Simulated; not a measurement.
**S on a Si site in Si**

All numbers below come from DFT PBE, scalar-relativistic, plane waves, PAW. Settings: 420 eV cutoff, 2×2×2 k-mesh, Gaussian smearing of 0.01 eV, collinear spin in charge +1 alone.

Host crystal, relaxed:

```
CELL_PARAMETERS angstrom
0.00000 2.73505 2.73505
2.73505 0.00000 2.73505
2.73505 2.73505 0.00000
ATOMIC_POSITIONS crystal
Si 0.75000 0.75000 0.75000
Si 0.50000 0.50000 0.50000
```

Supercell of 54 atoms, rows in host cell vectors: 0 0 -3; 0 -3 0; -3 0 0. Atoms relax at the host's cell from a start displaced at random by 0.06 Å near the defect, so other minima may exist. The cell is small, so energies carry finite-size errors of tenths of an eV. The host's Kohn–Sham gap is 0.61 eV. Atoms are taken from and returned to the elements' standard states. Charged cells are corrected for image charges with the computed static dielectric tensor (mean 13.0) and aligned with the host's potential at far atoms (alignment terms reach 0.07 eV; the program doubts the alignment in some charges, where it is up to 0.07 eV). No band-filling term is added, and the Fermi level counts from the host's valence band top.

Defect: S on a Si site at (0.750, 0.750, 0.750) of the host cell.

Task: What is the formation energy of the neutral defect?

Result: 1.02 eV.

Task: Does the neutral defect carry a moment, and how do its surroundings relax?

Result: The neutral run had no spin polarisation, so a moment wasn't tested. The nearest neighbours before are 4 Si at 2.37 Å; after relaxation the atoms near the site are 3 Si at 2.46 Å, 1 Si at 2.47 Å; the largest move is 0.10 Å.

Task: Charges +2, +1, 0 were computed. Which is stable where in the gap?

Result: Among the charges computed the stable one is +1 at the valence band top, changing to 0 at 0.39 eV. In charge +2 the extra carrier would gain by moving to a band edge of the host, so it isn't bound in the gap. In charge +1 the cell has partly filled bands: a level of the defect may be part filled, the carrier may sit in the host's bands, or levels may cross between the k points, so transitions that involve it are doubtful. Levels between neighbouring charges: (+2/+1) -0.14 eV, (+1/0) 0.39 eV.

Cost: 4 runs of about 87 core-minutes in all, on AMD EPYC (Zen 3) (shared hosts).